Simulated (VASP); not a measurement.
MnH2O2:

```xyz
5
Lattice="3.2500 0.0000 0.0000 -1.6250 2.8146 0.0000 0.0000 0.0000 4.4800" Properties=species:S:1:pos:R:3 pbc="T T T"
Mn    0.0000    0.0000    0.0000
O     0.0000    1.8764    1.0125
O     1.6250    0.9382    3.4675
H     0.0000    1.8764    1.9981
H     1.6250    0.9382    2.4819
```

Base run:

```yaml
Program: VASP 6.6.1
Functional: PBE
Potentials_or_basis: VASP PAW PBE potentials, release 64 (Mn_pv, O, H)
Cutoff: 520 eV
k_mesh: 8 × 8 × 5
Occupations: fermi-dirac, width 0.1 eV
Spin: collinear spin, typed start
Starting_moments: "[4.5, 0.0, 0.0, 0.0, 0.0] μB"
Hubbard_terms: Mn d U = 3.9 eV
```

Its results: pressure 12.9 GPa; site moments Mn +4.62; O +0.06; H +0.01 μB; largest force 1.550 eV/Å.

Question: The run is repeated on the same cell with these changes: moments at the start from [4.5, 0.0, 0.0, 0.0, 0.0] to [7.0, 0.0, 0.0, 0.0, 0.0]; fixed moment from none to 7 μB. What comes out?

Answer: Pressure 39.7 GPa; site moments Mn +4.74; O +0.59; H +0.04 μB; largest force 1.825 eV/Å.

Caveats: a cell with one magnetic atom can't hold antiferromagnetic order, which such compounds often take; forces of over 1 eV/Å show positions far from the minimum, so gaps and moduli don't describe the material at rest; the pressure on the cell as given is tens of GPa (some runs); the total moment is fixed, so each spin has its own Fermi level (some runs).

Of two timed runs behind this (PBE+U single point; inputs of 5 atoms), the shorter needed 40 s of wall time and the longer 43 s, on one MPI rank of Intel Xeon Platinum 8488C (Sapphire Rapids). Launch command: `mpirun -np 1 vasp_std > vasp.out`. The hosts were shared with other jobs.
